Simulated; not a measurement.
Ionic part of the dielectric constant of CsI at 2 GPa, mode by mode

Method: DFT PBE, scalar-relativistic, plane waves, PAW. Plane waves to 420 eV; Γ-centred k mesh 6×6×6; fixed occupations. No spin polarisation. Phonons by linear response, acoustic sum rule imposed.

The structure is cubic, space group Fm-3m (No. 225). Conventional cell: a = 7.447 Å, b = 7.447 Å, c = 7.447 Å, α = 90.00°, β = 90.00°, γ = 90.00°. Cs (site symmetry m-3m) has 6 I at 3.72 Å as nearest neighbours. I (site symmetry m-3m) is surrounded by 6 Cs at 3.72 Å.

Spin–orbit coupling is left out, which matters for heavy elements.

The primitive cell has V = 103.25 Å³ and ε∞,zz = 2.986. Each polar mode adds Δε = (4.92064×10⁷/V)·S/ν² along z, with S its oscillator strength in e²/amu, ν in cm⁻¹ and V in Å³.

Task: From these modes, find each Δε and ε0,zz.
```
ν (cm⁻¹) S_zz (e²/amu)
    78.5        0.02269
```

Result:
```json
{"ν (cm⁻¹)": "78.5", "Δε": "1.75"}
```

The sum is 1.754, so ε0,zz = 4.74; the run's tensor has 4.74.

Task: Where do the longitudinal modes lie for a wave vector along z?

Result: At 99 cm⁻¹. The Lyddane–Sachs–Teller product Π(ν_LO/ν_TO)² = 1.59 matches ε0/ε∞ = 1.59.

This rock-salt form isn't the usual stable structure of the compound at low pressure.

Time and hardware: the PBE phonon run behind this took 66 s (wall time) on one thread (processor not recorded). The program was a development build.
